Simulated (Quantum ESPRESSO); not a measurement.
Set up this calculation in Quantum ESPRESSO 7.5, as the native input.

```yaml
Task: single point
Functional: LDA
Potentials_or_basis: SSSP 1.3 efficiency PBE
Cutoff: 748 eV
Density_cutoff: 5987 eV
k_mesh: 10 × 10 × 10
Occupations: fermi-dirac, width 0.05 eV
Spin: no spin polarisation
Hubbard_terms: Ta d U = 8 eV
Hubbard_projectors: ortho-atomic
Form_of_the_LDA_correlation: PZ81
Mixing_beta: 0.3
Most_SCF_iterations: 120
SCF_threshold: 4e-10 Ry
```

Crystal: TaC.

```
CELL_PARAMETERS angstrom
0.00000 2.22300 2.22300
2.22300 0.00000 2.22300
2.22300 2.22300 0.00000
ATOMIC_POSITIONS crystal
Ta 0.00000 0.00000 0.00000
C 0.50000 0.50000 0.50000
```

These files were run (other wordings do the same):

pw.in

```
&CONTROL
  calculation = 'scf'
  prefix = 'pwscf'
  outdir = './tmp'
  pseudo_dir = './pseudo'
  tprnfor = .true.
  tstress = .true.
  disk_io = 'nowf'
/
&SYSTEM
  ibrav = 0
  nat = 2
  ntyp = 2
  ecutwfc = 55
  ecutrho = 440
  nbnd = 18
  input_dft = 'pz'
  occupations = 'smearing'
  smearing = 'fd'
  degauss = 0.00367493
/
&ELECTRONS
  conv_thr = 4d-10
  electron_maxstep = 120
  mixing_beta = 0.3
/
ATOMIC_SPECIES
Ta   180.9479 Ta_pbe_v1.uspp.F.UPF
C     12.0110 C.pbe-n-kjpaw_psl.1.0.0.UPF
CELL_PARAMETERS angstrom
   0.0000000000    2.2230000000    2.2230000000
   2.2230000000    0.0000000000    2.2230000000
   2.2230000000    2.2230000000    0.0000000000
ATOMIC_POSITIONS angstrom
Ta     0.0000000000    0.0000000000    0.0000000000
C      2.2230000000    2.2230000000    2.2230000000
K_POINTS automatic
10 10 10 0 0 0
HUBBARD {ortho-atomic}
U Ta-5d 8.0
```

Potentials or basis: SSSP 1.3 efficiency PBE.

The run is started by

```console
$ OMP_NUM_THREADS=1 pw.x -in pw.in > pw.out
```

It gave:

| Quantity | Value |
| --- | --- |
| Pressure | 1.2 GPa |
| Band gap on the k mesh | none (metal or under the smearing width) |

Caveat: the potentials were made for another functional, which shifts forces and pressure; U without spin polarisation on a metal has little footing; the U is typed as a test and isn't derived for this compound.

It took 25 s on 1 thread of Arm Neoverse V1, with other jobs on the host, peak memory 0.2 GiB.
